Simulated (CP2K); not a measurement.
# InAs (P1) in CP2K: convergence with cutoff ry

Aim: find how far cutoff ry must go before the results for InAs settle, at r2SCAN. This setting moves, with any that are tied to it; all else stays.

Everything below comes from runs of CP2K 2026.2. Logs are shortened: lines on timing, memory, paths and dates and some standing lists are left out, and cuts for length are marked.

## (1) The cell of the first run

The typed cell holds 2 atoms: a = 4.069 Å, b = 4.069 Å, c = 4.069 Å, α = 60.00°, β = 60.00°, γ = 60.00°.

The cell comes from a database or a generator and needn't be the stable form of this composition.

The cell isn't the ideal one: atoms moved at random, drawn with an rms of 0.05 Å.

## (2) With cutoff ry 140 Ry

inas_converge.inp

```
&GLOBAL
  PROJECT inas_converge
  RUN_TYPE ENERGY_FORCE
  PRINT_LEVEL LOW
&END GLOBAL
&FORCE_EVAL
  METHOD QS
  STRESS_TENSOR ANALYTICAL
  &DFT
    BASIS_SET_FILE_NAME BASIS_MOLOPT_UZH
    POTENTIAL_FILE_NAME POTENTIAL_UZH
    &MGRID
      CUTOFF 140
      REL_CUTOFF 60
      NGRIDS 5
    &END MGRID
    &QS
      METHOD GPW
      EPS_DEFAULT 1.0E-10
    &END QS
    &KPOINTS
      SCHEME MONKHORST-PACK 6 6 6
      GAMMA_CENTERED T
      SYMMETRY T
      SYMMETRY_BACKEND SPGLIB
    &END KPOINTS
    &SCF
      SCF_GUESS ATOMIC
      EPS_SCF 1.0E-6
      MAX_SCF 100
      ADDED_MOS 10
      CHOLESKY OFF
      EPS_EIGVAL 1.0E-7
      &DIAGONALIZATION ON
        ALGORITHM STANDARD
      &END DIAGONALIZATION
      &MIXING ON
        METHOD BROYDEN_MIXING
        ALPHA 0.4
        BETA 1.5
        NBUFFER 8
      &END MIXING
      &SMEAR ON
        METHOD FERMI_DIRAC
        ELECTRONIC_TEMPERATURE [K] 1160.452
      &END SMEAR
    &END SCF
    &XC
      &XC_FUNCTIONAL
        &MGGA_X_R2SCAN
        &END MGGA_X_R2SCAN
        &MGGA_C_R2SCAN
        &END MGGA_C_R2SCAN
      &END XC_FUNCTIONAL
    &END XC
    &PRINT
      &KPOINTS ON
      &END KPOINTS
      &MULLIKEN ON
      &END MULLIKEN
      &MO ON
        ENERGIES T
        OCCUPATION_NUMBERS T
        &EACH
          QS_SCF 0
        &END EACH
        ADD_LAST NUMERIC
      &END MO
    &END PRINT
  &END DFT
  &SUBSYS
    &CELL
      A 4.0691223399 0.0000000000 0.0000000000
      B 2.0345611699 3.5239633174 0.0000000000
      C 2.0345611699 1.1746544391 3.3224244779
      PERIODIC XYZ
    &END CELL
    &COORD
      SCALED
      In  0.5143600000 0.4983850000 0.4868500000
      As  -0.0075380000 0.0040830000 -0.0001570000
    &END COORD
    &KIND In
      BASIS_SET TZVP-MOLOPT-SCAN-GTH-q13
      POTENTIAL GTH-SCAN-q13
    &END KIND
    &KIND As
      BASIS_SET TZVP-MOLOPT-SCAN-GTH-q5
      POTENTIAL GTH-SCAN-q5
    &END KIND
    &PRINT
      &ATOMIC_COORDINATES ON
      &END ATOMIC_COORDINATES
      &CELL ON
      &END CELL
    &END PRINT
  &END SUBSYS
  &PRINT
    &FORCES ON
    &END FORCES
    &STRESS_TENSOR ON
    &END STRESS_TENSOR
  &END PRINT
&END FORCE_EVAL
```

Potentials or basis: POTENTIAL_UZH In GTH-SCAN-q13, As GTH-SCAN-q5; TZVP-MOLOPT-SCAN-GTH basis.

The run is started by

```bash
$ OMP_NUM_THREADS=1 cp2k.psmp -i inas_converge.inp -o inas_converge.out
```

inas_converge.out:

```text

 CP2K| version string:                                       CP2K version 2026.2
 CP2K| Input file name                                         inas_converge.inp

 GLOBAL| Force Environment number                                              1
 GLOBAL| Basis set file name                                    BASIS_MOLOPT_UZH
 GLOBAL| Potential file name                                       POTENTIAL_UZH
 GLOBAL| MM Potential file name                                     MM_POTENTIAL
 GLOBAL| Coordinate file name                                      __STD_INPUT__
 GLOBAL| Method name                                                        CP2K
 GLOBAL| Project name                                              inas_converge
 GLOBAL| Run type                                                   ENERGY_FORCE
 GLOBAL| FFT library                                                       FFTW3
[... 8 lines left out ...]
 GLOBAL| CPU model name                                                  UNKNOWN

 CELL| Volume [angstrom^3]:                                            47.641699
 CELL| Vector a [angstrom]:       4.069     0.000     0.000   |a| =     4.069122
 CELL| Vector b [angstrom]:       2.035     3.524     0.000   |b| =     4.069122
 CELL| Vector c [angstrom]:       2.035     1.175     3.322   |c| =     4.069122
 CELL| Angle (b,c), alpha [degree]:                                    60.000000
 CELL| Angle (a,c), beta  [degree]:                                    60.000000
 CELL| Angle (a,b), gamma [degree]:                                    60.000000
 CELL| Numerically orthorhombic:                                              NO
 CELL| Periodicity                                                           XYZ

 CELL_REF| Volume [angstrom^3]:                                        47.641699
 CELL_REF| Vector a [angstrom     4.069     0.000     0.000   |a| =     4.069122
 CELL_REF| Vector b [angstrom     2.035     3.524     0.000   |b| =     4.069122
 CELL_REF| Vector c [angstrom     2.035     1.175     3.322   |c| =     4.069122
 CELL_REF| Angle (b,c), alpha [degree]:                                60.000000
 CELL_REF| Angle (a,c), beta  [degree]:                                60.000000
 CELL_REF| Angle (a,b), gamma [degree]:                                60.000000
 CELL_REF| Numerically orthorhombic:                                          NO
 CELL_REF| Periodicity                                                       XYZ
[... 9 lines left out ...]
 TOTAL NUMBERS AND MAXIMUM NUMBERS

  Total number of            - Atomic kinds:                                   2
                             - Atoms:                                          2
                             - Shell sets:                                     2
                             - Shells:                                        17
                             - Primitive Cartesian functions:                 10
                             - Cartesian basis functions:                     58
                             - Spherical basis functions:                     51

  Maximum angular momentum of- Orbital basis functions:                        3
                             - Local part of the GTH pseudopotential:          0
                             - Non-local part of the GTH pseudopotential:      4

[... 98 lines left out ...]
  ------------------------------------------------------------------------------
     1 NoMix/Diag. 0.40E+00    4.1     0.86267906       -62.3650395844 -6.24E+01
     2 Broy./Diag. 0.40E+00    6.0     0.05755703       -62.5270027207 -1.62E-01
     3 Broy./Diag. 0.40E+00    6.0     0.07538056       -62.3382156877  1.89E-01
     4 Broy./Diag. 0.40E+00    6.0     0.01562464       -62.2598476551  7.84E-02
     5 Broy./Diag. 0.40E+00    6.0     0.02616944       -62.2727495921 -1.29E-02
     6 Broy./Diag. 0.40E+00    6.0     0.00312284       -62.2703310713  2.42E-03
     7 Broy./Diag. 0.40E+00    6.0     0.00271170       -62.2695330537  7.98E-04
     8 Broy./Diag. 0.40E+00    6.0     0.00226094       -62.2681208710  1.41E-03
     9 Broy./Diag. 0.40E+00    6.0     0.00034915       -62.2666637758  1.46E-03
    10 Broy./Diag. 0.40E+00    6.0     0.00008642       -62.2661377688  5.26E-04
    11 Broy./Diag. 0.40E+00    6.0     0.00008577       -62.2660921483  4.56E-05
    12 Broy./Diag. 0.40E+00    6.0     0.00000472       -62.2660538217  3.83E-05
    13 Broy./Diag. 0.40E+00    6.0     0.00000767       -62.2660569689 -3.15E-06
    14 Broy./Diag. 0.40E+00    6.0     0.00000143       -62.2660561597  8.09E-07
    15 Broy./Diag. 0.40E+00    6.0     0.00000034       -62.2660565113 -3.52E-07

  *** SCF run converged in    15 steps ***

  Electronic density on regular grids:        -17.9999999977        0.0000000023
  Core density on regular grids:               17.9999999977       -0.0000000023
  Total charge density on r-space grids:       -0.0000000000
  Total charge density g-space grids:          -0.0000000000

  Overlap energy of the core charge distribution:               0.00000000000858
  Self energy of the core charge distribution:               -103.69309352453104
  Core Hamiltonian energy:                                     30.72325728673433
  Hartree energy:                                              19.18373065243512
  Exchange-correlation energy:                                 -8.47863444482305
  Electronic entropic energy:                                  -0.00131648104706
  Fermi energy:                                                 0.21063680877836

  Total energy:                                               -62.26605651130320
  Total energy (extrapolated to T->0):                        -62.26539827077967

 MO| EIGENVALUES AND OCCUPATION NUMBERS FOR K POINT 1
 MO|
 MO|  Index      Eigenvalue [a.u.]        Eigenvalue [eV]             Occupation
 MO|      1              -0.333429              -9.073060               2.000000
 MO|      2              -0.333062              -9.063068               2.000000
 MO|      3              -0.331176              -9.011748               2.000000
 MO|      4              -0.329478              -8.965551               2.000000
 MO|      5              -0.329142              -8.956407               2.000000
 MO|      6              -0.211055              -5.743111               2.000000
[... 336 lines left out ...]
 MO|     18               0.782903              21.303883               0.000000
 MO|     19               0.910593              24.778500               0.000000
 MO| Sum:                                                              17.999901
 MO| E(Fermi):            0.210637 a.u.          5.731719 eV

 [... the levels of further k-points ...]

 !-----------------------------------------------------------------------------!
                     Mulliken Population Analysis

 #  Atom  Element  Kind  Atomic population                           Net charge
       1     In       1         12.420949                              0.579051
       2     As       2          5.579051                             -0.579051
 # Total charge                             18.000000                  0.000000

 !-----------------------------------------------------------------------------!

 ENERGY| Total FORCE_EVAL ( QS ) energy [hartree]            -62.266056926154718

 FORCES| Atomic forces [hartree/bohr]
 FORCES|   Atom     x               y               z               |f|
 FORCES|      1 -3.99468235E-04  3.22052786E-03  2.86031095E-03   4.32582400E-03
 FORCES|      2  1.76899564E-03 -1.24781934E-03 -1.54596885E-03   2.66015383E-03
 FORCES| Sum     1.36952741E-03  1.97270852E-03  1.31434210E-03
 FORCES| Total atomic force                                       2.73764120E-03

 STRESS| Analytical stress tensor [bar]
 STRESS|                        x                   y                   z
 STRESS|      x       -1.21373366496E+04   8.16092210645E+03   2.83995866837E+03
 STRESS|      y        8.16092210645E+03  -1.04869137082E+04   1.67304451547E+03
 STRESS|      z        2.83995866837E+03   1.67304451547E+03  -1.95108659188E+04
 STRESS| 1/3 Trace                                            -1.40450387588E+04
 STRESS| Determinant                                          -9.87863764388E+11

 STRESS| Eigenvectors and eigenvalues of the analytical stress tensor [bar]
 STRESS|                        1                   2                   3
 STRESS| Eigenvalues  -2.08153495781E+04  -1.87946657834E+04  -2.52510091498E+03
 STRESS|      x           0.537413584700      0.515874809387      0.667128038700
 STRESS|      y          -0.296765832974     -0.624788160290      0.722197891953
 STRESS|      z          -0.789377399828      0.586099766082      0.182675627382
```

It took 2 min on 1 thread of Arm Neoverse V2, shared host; peak memory 0.27 GiB.

Results:

- Free energy: -1694.3456 eV
- Pressure: -1.4 GPa
- Band gap on the k mesh: none (metal or under the smearing width)
- Mulliken charges: In +0.58; As -0.58 e

## (3) With cutoff ry 200 Ry

inas_converge.inp: that of step 2 with these lines changed.

```diff
@@ -12,3 +12,3 @@
     &MGRID
-      CUTOFF 140
+      CUTOFF 200
       REL_CUTOFF 60
```

Potentials or basis: POTENTIAL_UZH In GTH-SCAN-q13, As GTH-SCAN-q5; TZVP-MOLOPT-SCAN-GTH basis.

The run is started by

```bash
$ OMP_NUM_THREADS=1 cp2k.psmp -i inas_converge.inp -o inas_converge.out
```

It took 2 min on 1 thread of Arm Neoverse V2, shared host; peak memory 0.28 GiB.

What came out:

* Free energy: -1694.3232 eV
* Pressure: -2.1 GPa
* Largest force: 0.138 eV/Å
* Band gap on the k mesh: none (metal or under the smearing width)
* Mulliken charges: In +0.58; As -0.58 e

## (4) With cutoff ry 280 Ry

inas_converge.inp: that of step 3 with these lines changed.

```diff
@@ -12,3 +12,3 @@
     &MGRID
-      CUTOFF 200
+      CUTOFF 280
       REL_CUTOFF 60
```

The run is started by

```bash
$ OMP_NUM_THREADS=1 cp2k.psmp -i inas_converge.inp -o inas_converge.out
```

It took 1.9 min on 1 thread of Arm Neoverse V2, shared host; peak memory 0.31 GiB.

Results:

```yaml
Free_energy: -1694.3229 eV
Pressure: -2.1 GPa
Band_gap_on_the_k_mesh: none (metal or under the smearing width)
Mulliken_charges: In +0.58; As -0.58 e
```

## (5) With cutoff ry 370 Ry

inas_converge.inp: that of step 4 with these lines changed.

```diff
@@ -12,3 +12,3 @@
     &MGRID
-      CUTOFF 280
+      CUTOFF 370
       REL_CUTOFF 60
```

The run is started by

```bash
$ OMP_NUM_THREADS=1 cp2k.psmp -i inas_converge.inp -o inas_converge.out
```

Wall time 1.9 min (1 thread of Arm Neoverse V2, shared host); peak memory 0.32 GiB.

Results:

```yaml
Free_energy: -1694.3235 eV
Pressure: -2.1 GPa
Largest_force: 0.150 eV/Å
Band_gap_on_the_k_mesh: none (metal or under the smearing width)
Mulliken_charges: In +0.58; As -0.58 e
```

## (6) With cutoff ry 470 Ry

inas_converge.inp: that of step 5 with these lines changed.

```diff
@@ -12,3 +12,3 @@
     &MGRID
-      CUTOFF 370
+      CUTOFF 470
       REL_CUTOFF 60
```

Potentials or basis: POTENTIAL_UZH In GTH-SCAN-q13, As GTH-SCAN-q5; TZVP-MOLOPT-SCAN-GTH basis.

The run is started by

```bash
$ OMP_NUM_THREADS=1 cp2k.psmp -i inas_converge.inp -o inas_converge.out
```

It took 2 min on 1 thread of Arm Neoverse V2, shared host; peak memory 0.35 GiB.

Results:

```yaml
Free_energy: -1694.3217 eV
Pressure: -2.1 GPa
Band_gap_on_the_k_mesh: none (metal or under the smearing width)
Mulliken_charges: In +0.58; As -0.58 e
```

## (7) With cutoff ry 570 Ry

inas_converge.inp: that of step 6 with these lines changed.

```diff
@@ -12,3 +12,3 @@
     &MGRID
-      CUTOFF 470
+      CUTOFF 570
       REL_CUTOFF 60
```

The run is started by

```bash
$ OMP_NUM_THREADS=1 cp2k.psmp -i inas_converge.inp -o inas_converge.out
```

Wall time 2.1 min (1 thread of Arm Neoverse V2, shared host); peak memory 0.38 GiB.

Results:

```
Free energy            : -1694.3241 eV
Pressure               : -2.2 GPa
Band gap on the k mesh : none (metal or under the smearing width)
Mulliken charges       : In +0.58; As -0.58 e
```

## (8) With cutoff ry 680 Ry

inas_converge.inp: that of step 7 with these lines changed.

```diff
@@ -12,3 +12,3 @@
     &MGRID
-      CUTOFF 570
+      CUTOFF 680
       REL_CUTOFF 60
```

The run is started by

```bash
$ OMP_NUM_THREADS=1 cp2k.psmp -i inas_converge.inp -o inas_converge.out
```

Wall time 2.1 min (1 thread of Arm Neoverse V2, shared host); peak memory 0.41 GiB.

Results (log left out):

```yaml
Free_energy: -1694.3223 eV
Pressure: -2.1 GPa
Largest_force: 0.144 eV/Å
Band_gap_on_the_k_mesh: none (metal or under the smearing width)
Mulliken_charges: In +0.58; As -0.58 e
```

## (9) With cutoff ry 840 Ry

inas_converge.inp: that of step 8 with these lines changed.

```diff
@@ -12,3 +12,3 @@
     &MGRID
-      CUTOFF 680
+      CUTOFF 840
       REL_CUTOFF 60
```

Potentials or basis: POTENTIAL_UZH In GTH-SCAN-q13, As GTH-SCAN-q5; TZVP-MOLOPT-SCAN-GTH basis.

The run is started by

```bash
$ OMP_NUM_THREADS=1 cp2k.psmp -i inas_converge.inp -o inas_converge.out
```

It took 1.9 min on 1 thread of Arm Neoverse V2, shared host; peak memory 0.49 GiB.

It converged, with:

- Free energy: -1694.3238 eV
- Pressure: -2.1 GPa
- Largest force: 0.151 eV/Å
- Band gap on the k mesh: none (metal or under the smearing width)
- Mulliken charges: In +0.58; As -0.58 e

## (10) With cutoff ry 1080 Ry

inas_converge.inp: that of step 9 with these lines changed.

```diff
@@ -12,3 +12,3 @@
     &MGRID
-      CUTOFF 840
+      CUTOFF 1080
       REL_CUTOFF 60
```

The run is started by

```bash
$ OMP_NUM_THREADS=1 cp2k.psmp -i inas_converge.inp -o inas_converge.out
```

It took 2 min on 1 thread of Arm Neoverse V2, shared host; peak memory 0.59 GiB.

The run converged. Its results:

* Free energy: -1694.3225 eV
* Pressure: -2.1 GPa
* Largest force: 0.137 eV/Å
* Band gap on the k mesh: none (metal or under the smearing width)
* Mulliken charges: In +0.58; As -0.58 e

## (11) The series at a glance

| cutoff ry | energy less the tightest run, at zero smearing (meV/atom) | pressure (GPa) | SCF cycles | CPU time (s) | peak memory (GiB) |
| --- | --- | --- | --- | --- | --- |
| 140 Ry | -11.51 | -1.40 | 15 | 120 | 0.27 |
| 200 Ry | -0.32 | -2.13 | 15 | 120 | 0.28 |
| 280 Ry | -0.19 | -2.14 | 15 | 110 | 0.31 |
| 370 Ry | -0.49 | -2.13 | 15 | 110 | 0.32 |
| 470 Ry | 0.45 | -2.08 | 15 | 120 | 0.35 |
| 570 Ry | -0.78 | -2.15 | 15 | 120 | 0.38 |
| 680 Ry | 0.11 | -2.06 | 15 | 130 | 0.41 |
| 840 Ry | -0.61 | -2.11 | 15 | 120 | 0.49 |
| 1080 Ry | 0.00 | -2.11 | 15 | 120 | 0.59 |

Against the tightest run, the energy stays within 1 meV/atom from 200 Ry on; the pressure stays within 0.1 GPa from 200 Ry on. The tightest run that finished is the yardstick and may itself not be fully converged.

Caveats: the basis of atomic orbitals isn't converged, which shifts pressures, moduli and gaps.
